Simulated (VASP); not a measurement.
# HfO2 (Fm-3m) in VASP: notebook

Runs on HfO2. Level: PBE. Tasks: single point.

Program: VASP 6.6.1. These are calculated values, not measurements. Logs are shortened: lines on timing, memory, paths and dates and some standing lists are left out, and cuts for length are marked.

**1. The structure**

Symmetry: Fm-3m, No. 225, cubic system. The conventional cell has a = 5.115 Å, b = 5.115 Å, c = 5.115 Å, α = 90.00°, β = 90.00°, γ = 90.00°. Hf (site symmetry m-3m) has 8 O at 2.21 Å as nearest neighbours. O (site symmetry -43m) is surrounded by 4 Hf at 2.21 Å.

Measurements of this composition are mostly on another form, of space group No. 14.

**2. Single point, PBE**

INCAR reads:

```
SYSTEM = HfO2
ALGO     = Normal         ! electronic algorithm
EDIFF    = 1E-7           ! SCF threshold, eV
ENCUT    = 500            ! plane-wave cutoff, eV
GGA      = PE             ! functional
ISIF     = 2              ! what is computed and relaxed
ISMEAR   = 0              ! smearing method
LASPH    = .TRUE.         ! aspherical terms in the spheres
LCHARG   = .FALSE.        ! write CHGCAR
LREAL    = .FALSE.        ! projectors in reciprocal space
LWAVE    = .FALSE.        ! write WAVECAR
NBANDS   = 15             ! bands
NELM     = 100            ! most SCF steps
PREC     = Accurate       ! precision mode
SIGMA    = 0.02           ! smearing width, eV
```

KPOINTS reads:

```
k-points
0
G
  9 9 9
  0 0 0
```

POSCAR reads:

```
HfO2
3.6169
    0.000000000000      0.707097237966      0.707097237966
    0.707097237966      0.000000000000      0.707097237966
    0.707097237966      0.707097237966      0.000000000000
Hf O
1 2
Direct
    0.0000000000      0.0000000000      0.0000000000
    0.7500000000      0.7500000000      0.7500000000
    0.2500000000      0.2500000000      0.2500000000
```

Potentials or basis: VASP PAW PBE potentials, release 64 (Hf, O).

Started as:

```bash
> cat potpaw_PBE.64/Hf/POTCAR potpaw_PBE.64/O/POTCAR > POTCAR
> mpirun -np 1 vasp_std > vasp.out
```

OUTCAR:

```text
SYSTEM = HfO2
   EDIFF = 1E-7
   ENCUT = 500
   GGA = PE
   ISIF = 2
   ISMEAR = 0
   LASPH = .TRUE.
   LREAL = .FALSE.
   NELM = 100
   PREC = Accurate

 ion  position               nearest neighbor table
   1  0.000  0.000  0.000-   2 2.21   2 2.21   2 2.21   2 2.21   3 2.21   3 2.21   3 2.21   3 2.21

   2  0.750  0.750  0.750-   1 2.21   1 2.21   1 2.21   1 2.21
   3  0.250  0.250  0.250-   1 2.21   1 2.21   1 2.21   1 2.21

  LATTYP: Found a face centered cubic cell.
 ALAT       =     5.1150000000

  Lattice vectors:

 A1 = (   0.0000000000,   2.5575000000,   2.5575000000)
 A2 = (   2.5575000000,   0.0000000000,   2.5575000000)
 A3 = (   2.5575000000,   2.5575000000,   0.0000000000)

Analysis of symmetry for initial positions (statically):
=====================================================================
 Subroutine PRICEL returns:
 Original cell was already a primitive cell.

 Routine SETGRP: Setting up the symmetry group for a
 face centered cubic supercell.

 Subroutine GETGRP returns: Found 48 space group operations
 (whereof 48 operations were pure point group operations)
 out of a pool of 48 trial point group operations.

The static configuration has the point symmetry O_h .

Analysis of symmetry for dynamics (positions and initial velocities):
=====================================================================
 Subroutine PRICEL returns:
 Original cell was already a primitive cell.

 Routine SETGRP: Setting up the symmetry group for a
 face centered cubic supercell.

 Subroutine GETGRP returns: Found 48 space group operations
 (whereof 48 operations were pure point group operations)
 out of a pool of 48 trial point group operations.

The dynamic configuration has the point symmetry O_h .

 Subroutine INISYM returns: Found 48 space group operations
 (whereof 48 operations are pure point group operations),
 and found     1 'primitive' translations

----------------------------------------------------------------------------------------

                                     Primitive cell

  volume of cell :      33.4562

  direct lattice vectors                    reciprocal lattice vectors
     0.000000000  2.557500000  2.557500000    -0.195503421  0.195503421  0.195503421
     2.557500000  0.000000000  2.557500000     0.195503421 -0.195503421  0.195503421
     2.557500000  2.557500000  0.000000000     0.195503421  0.195503421 -0.195503421

  length of vectors
     3.616851186  3.616851186  3.616851186     0.338621859  0.338621859  0.338621859

  position of ions in fractional coordinates (direct lattice)
     0.000000000  0.000000000  0.000000000
     0.750000000  0.750000000  0.750000000
     0.250000000  0.250000000  0.250000000

  ion indices of the primitive-cell ions
   primitive index   ion index
                 1           1
                 2           2
                 3           3

----------------------------------------------------------------------------------------

 KPOINTS: k-points

Automatic generation of k-mesh.
 Grid dimensions read from file:
 generate k-points for:    9    9    9

 Generating k-lattice:

  Cartesian coordinates                     Fractional coordinates (reciprocal lattice)
    -0.021722602  0.021722602  0.021722602     0.111111111  0.000000000  0.000000000
     0.021722602 -0.021722602  0.021722602     0.000000000  0.111111111  0.000000000
     0.021722602  0.021722602 -0.021722602     0.000000000  0.000000000  0.111111111

  Length of vectors
     0.037624651  0.037624651  0.037624651

  Shift w.r.t. Gamma in fractional coordinates (k-lattice)
     0.000000000  0.000000000  0.000000000

 Subroutine IBZKPT returns following result:
 ===========================================

 Found     35 irreducible k-points:

 Following reciprocal coordinates:
            Coordinates               Weight
  0.000000  0.000000  0.000000      1.000000
  0.111111  0.000000  0.000000      8.000000
  0.222222  0.000000  0.000000      8.000000
  0.333333  0.000000  0.000000      8.000000
  0.444444  0.000000  0.000000      8.000000
  0.111111  0.111111  0.000000      6.000000
[... 16 lines left out ...]
 -0.333333  0.333333  0.000000     12.000000
  0.444444  0.444444  0.000000      6.000000
 [... further k-points ...]
   k-points           NKPTS =     35   k-points in BZ     NKDIM =     35   number of bands    NBANDS=     15
   number of dos      NEDOS =    301   number of ions     NIONS =      3
   total plane-waves  NPLWV =  21952
   dimension x,y,z NGX =    28 NGY =   28 NGZ =   28
   dimension x,y,z NGXF=    56 NGYF=   56 NGZF=   56
   ions per type =               1   2
   NGX,Y,Z   is equivalent  to a cutoff of  12.87, 12.87, 12.87 a.u.
   NGXF,Y,Z  is equivalent  to a cutoff of  25.74, 25.74, 25.74 a.u.
 SYSTEM =  HfO2
   PREC   = accura    normal or accurate (medium, high low for compatibility)
   ISTART =      0    job   : 0-new  1-cont  2-samecut
   ICHARG =      2    charge: 1-file 2-atom 10-const
   ISPIN  =      1    spin polarized calculation?
   LNONCOLLINEAR =      F non collinear calculations
   LSORBIT =      F    spin-orbit coupling
   LASPH  =      T    aspherical Exc in radial PAW
   ENCUT  =  500.0 eV  36.75 Ry    6.06 a.u.   6.59  6.59  6.59*2*pi/ulx,y,z
   NELM   =    100;   NELMIN=  2; NELMDL= -5     # of ELM steps
   EDIFF  = 0.1E-06   stopping-criterion for ELM
   LREAL  =      F    real-space projection
   EDIFFG = 0.1E-05   stopping-criterion for IOM
   NSW    =      0    number of steps for IOM
   IBRION =     -1    ionic relax: 0-MD 1-quasi-New 2-CG
   NFREE  =      0    steps in history (QN), initial steepest desc. (CG)
   ISIF   =      2    stress and relaxation
   ISYM   =      2    0-nonsym 1-usesym 2-fastsym
   POTIM  = 0.5000    time-step for ionic-motion
   TEBEG  =    0.0;   TEEND  =   0.0 temperature during run
   PSTRESS=    0.0 pullay stress
   NELECT =      16.0000    total number of electrons
   NUPDOWN=      -1.0000    fix difference up-down
   EMIN   =  10.00;   EMAX   =-10.00  energy-range for DOS
   EFERMI =   0.00;   METHOD = LEGACY
   ISMEAR =     0;   SIGMA  =   0.02  broadening in eV -4-tet -1-fermi 0-gaus
   EFERMI_NEDOS =   21; number of points for ismear=-14 and -15
   IALGO  =     38    algorithm
   IMIX   =      4    mixing-type and parameters
     AMIX     =   0.40;   BMIX     =  1.00
     AMIX_MAG =   1.60;   BMIX_MAG =  1.00
  volume/ion in A,a.u.               =      11.15        75.26
  Fermi-wavevector in a.u.,A,eV,Ry     =   1.280233  2.419290 22.299919  1.638998
  Thomas-Fermi vector in A             =   2.412673
   LORBIT       =      0    0 simple, 1 ext, 2 COOP (PROOUT), +10 PAW based schemes
   GGA     = PE    functional components
   LHFCALC =     F    Hartree Fock is set to
   AEXX    =    0.0000 exact exchange contribution
   IVDW    =     0    specifies the selected vdW correction
   LEPSILON=     F    determine dielectric tensor
   LRPA    =     F    only Hartree local field effects (RPA)
 non-spin polarized calculation
 Gauss-broadening in eV      SIGMA  =   0.02
  energy-cutoff  :      500.00
  volume of cell :       33.46
 maximum number of plane-waves:       869
   NGX = 13   NGY = 13   NGZ = 13

 number of electron      15.9999991 magnetization

 Free energy of the ion-electron system (eV)
  ---------------------------------------------------
  ext. energy  EPLUGINS =         0.00000000
  ---------------------------------------------------
  free energy    TOTEN  =       -30.30215069 eV

  energy without entropy =      -30.30215069  energy(sigma->0) =      -30.30215069

 E-fermi :   4.4116     XC(G=0): -11.5274

 val. band max:        4.2348486188   @ k =  -0.4444   0.4444   0.0000
 cond. band min:       8.0122851465   @ k =   0.0000   0.0000   0.0000
 fundamental gap:      3.7774365277
 Fermi energy:         4.4115969171

 k-point     1 :       0.0000    0.0000    0.0000
  band No.  band energies     occupation
      1     -14.2785      2.00000
      2     -11.3799      2.00000
      3      -0.9054      2.00000
      4      -0.9054      2.00000
      5      -0.9054      2.00000
      6       3.6863      2.00000
      7       3.6864      2.00000
      8       3.6864      2.00000
      9       8.0123      0.00000
     10       8.0123      0.00000
     11       9.9114      0.00000
     12      14.2628      0.00000
     13      14.2628      0.00000
     14      14.2628      0.00000
     15      16.6915      0.00000

 k-point     2 :       0.1111    0.0000    0.0000
  band No.  band energies     occupation
      1     -14.1468      2.00000
      2     -11.5084      2.00000
      3      -0.7900      2.00000
      4      -0.7900      2.00000
      5      -0.5912      2.00000
      6       3.3163      2.00000
      7       3.4623      2.00000
      8       3.4623      2.00000
      9       8.2364      0.00000
     10       8.2365      0.00000
     11      10.4120      0.00000
     12      13.7228      0.00000
     13      14.0608      0.00000
     14      14.0608      0.00000
     15      16.6885      0.00000

 k-point     3 :       0.2222    0.0000    0.0000
  band No.  band energies     occupation
      1     -13.8018      2.00000
      2     -11.8073      2.00000
      3      -0.4901      2.00000
      4      -0.4901      2.00000
      5       0.1869      2.00000
      6       2.5361      2.00000
      7       3.0099      2.00000
      8       3.0099      2.00000
      9       8.6254      0.00000
     10       8.6254      0.00000
     11      11.1309      0.00000
     12      13.0943      0.00000
     13      13.6558      0.00000
     14      13.6558      0.00000
     15      16.6559      0.00000
[... 343 lines left out ...]
 k-point    23 :      -0.3333    0.3333    0.0000
  band No.  band energies     occupation
      1     -12.6919      2.00000
      2     -12.4826      2.00000
      3      -1.0053      2.00000
      4       0.2083      2.00000
      5       1.1079      2.00000
      6       1.6591      2.00000
      7       3.0587      2.00000
      8       3.6544      2.00000
      9       8.5076      0.00000
     10       9.4392      0.00000
     11      11.1107      0.00000
     12      11.4127      0.00000
     13      12.5725      0.00000
     14      16.0582      0.00000
     15      16.6639      0.00000

 k-point    24 :       0.4444    0.4444    0.0000
  band No.  band energies     occupation
      1     -12.5731      2.00000
      2     -12.5604      2.00000
      3      -1.8803      2.00000
      4       0.7486      2.00000
      5       0.7486      2.00000
      6       2.8873      2.00000
      7       2.8873      2.00000
      8       4.0441      2.00000
      9       8.0141      0.00000
     10       9.4779      0.00000
     11      10.7860      0.00000
     12      12.1222      0.00000
     13      12.1222      0.00000
     14      16.0024      0.00000
     15      16.6860      0.00000

 [... further k-points ...]

------------------------ aborting loop because EDIFF is reached ----------------------------------------

  FORCE on cell =-STRESS in cart. coord.  units (eV):
  Direction    XX          YY          ZZ          XY          YZ          ZX
  --------------------------------------------------------------------------------------
  -------------------------------------------------------------------------------------
  Total       -1.5853772     -1.5853772     -1.5853772      0.0000000      0.0000000      0.0000000
  in kB      -75.9217589    -75.9217589    -75.9217589      0.0000000      0.0000000      0.0000000
  external PRESSURE =     -75.9217589 kB  Pullay stress =       0.0000000 kB

 VOLUME and BASIS-vectors are now :
 -----------------------------------------------------------------------------
  energy-cutoff  :      500.00
  volume of cell :       33.46
      direct lattice vectors                 reciprocal lattice vectors
     0.000000000  2.557500000  2.557500000    -0.195503421  0.195503421  0.195503421
     2.557500000  0.000000000  2.557500000     0.195503421 -0.195503421  0.195503421
     2.557500000  2.557500000  0.000000000     0.195503421  0.195503421 -0.195503421

 POSITION                                       TOTAL-FORCE (eV/Angst)
 -----------------------------------------------------------------------------------
      0.00000      0.00000      0.00000        -0.000000     -0.000000      0.000000
      3.83625      3.83625      3.83625         0.000000     -0.000000      0.000000
      1.27875      1.27875      1.27875        -0.000000      0.000000     -0.000000
 -----------------------------------------------------------------------------------
    total drift:                                0.000000      0.000000      0.000000

  FREE ENERGIE OF THE ION-ELECTRON SYSTEM (eV)
  ---------------------------------------------------
  free  energy   TOTEN  =       -30.3021506874 eV

  energy  without entropy=      -30.3021506874  energy(sigma->0) =      -30.30215069
```

Wall time 11 s (1 thread of AMD EPYC 9R45 (Zen 5), shared host); peak memory 0.12 GiB.

Results:

- Free energy: -30.3022 eV
- Pressure: -7.6 GPa
- Band gap on the k mesh: 3.78 eV, indirect (least direct gap 3.89 eV)

Caveat: spin-orbit coupling is left out, which moves the levels of the heavy elements; an odd mesh through Γ misses points on the zone boundary, where band edges often lie.

(Continued in part 2 of 2.)
